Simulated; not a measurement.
Runs of the program on Te2Mo. It takes space group Pm (No. 6, monoclinic). The conventional cell has a = 6.346 Å, b = 3.494 Å, c = 14.866 Å, α = 90.00°, β = 92.12°, γ = 90.00°. Te (site symmetry m) has 3 Mo at 2.82 to 2.84 Å as nearest neighbours. Te (site symmetry m) is surrounded by 3 Mo at 2.82 to 2.84 Å. Te (site symmetry m) has 3 Mo at 2.70 to 2.71 Å as nearest neighbours. Te (site symmetry m) is surrounded by 3 Mo at 2.70 to 2.71 Å. Te (site symmetry m) is surrounded by 3 Mo at 2.70 to 2.71 Å. Te (site symmetry m) is surrounded by 3 Mo at 2.70 to 2.71 Å. Te (site symmetry m) has 3 Mo at 2.82 to 2.84 Å as nearest neighbours. Te (site symmetry m) is surrounded by 3 Mo at 2.82 to 2.84 Å. The cell is a database's computed one.

```csv
task,level,cell,k mesh,cutoff (eV),points for each segment of the path,gap on the mesh (eV),pressure (GPa),relaxed volume (Å³/atom),largest force (eV/Å)
band structure,r2SCAN,as given,4 × 8 × 2,500,10,none,0.0,-,0.07
band structure,PBEsol,as given,4 × 8 × 2,420,10,none,-2.8,-,0.25
relaxation of cell and atoms,BLYP,relaxed,3 × 6 × 2,420,-,none,0.0,(a),-
relaxation of cell and atoms,LDA,relaxed,3 × 6 × 2,420,-,none,0.0,24.04,0.01
relaxation of cell and atoms,LDA,relaxed,4 × 8 × 2,420,-,none,0.0,(b),0.01
relaxation of cell and atoms,PBEsol+D3(BJ),relaxed,4 × 8 × 2,420,-,none,0.0,22.93,-
relaxation of cell and atoms,PBEsol,relaxed,3 × 6 × 2,420,-,none,0.0,(c),0.01
```

Alike in all rows: potentials or basis built-in PAW; no spin polarisation; smearing fermi-dirac 0.05 eV.

Q: Fill in the values left out.

A: (a) 40.47; (b) 24.02; (c) 25.05.

Caveats: the PAW data sets come from PBE, with cores solved anew for the run's functional, which leaves a small shift of forces and pressure; the plane-wave basis is chosen anew once the cell has moved, so the energies of steps on either side of that aren't comparable (some runs); this functional lacks dispersion, which binds the layers, so the pressure and a relaxed spacing across them are unreliable (some runs); the volume moved by over 15 % (some runs); the potentials were made for another functional, which shifts forces and pressure (some runs); this functional lacks dispersion, which binds the layers, so the pressure and a relaxed spacing across them are unreliable, and here the layers came unbound (some runs).

A k mesh can miss the band edges, and the runs leave out spin-orbit coupling on Mo, Te.

A gap of «none» marks a metal or a gap under the smearing width.

Not every run made on this cell is shown here.

Wall time of the runs with 12 atoms in the input: PBEsol band structure, 2.4 min; PBEsol cell relaxation, 3.4 min; r2SCAN band structure, 5.4 min; PBEsol+D3(BJ) cell relaxation, 5.5 min; LDA cell relaxation (2 runs), 4 to 7.7 min each; BLYP cell relaxation, 8.1 min. They ran on 4 threads of various AMD EPYC and Arm Neoverse processors. Launch command: `dft run input.yaml --threads 4 --pin off --max-ram 11264MiB --backend cpu --events-out ev --progress --plain --runs-dir out`. The times give a sense of scale, and aren't a controlled comparison. The hosts were shared with other jobs. The program was a development build.
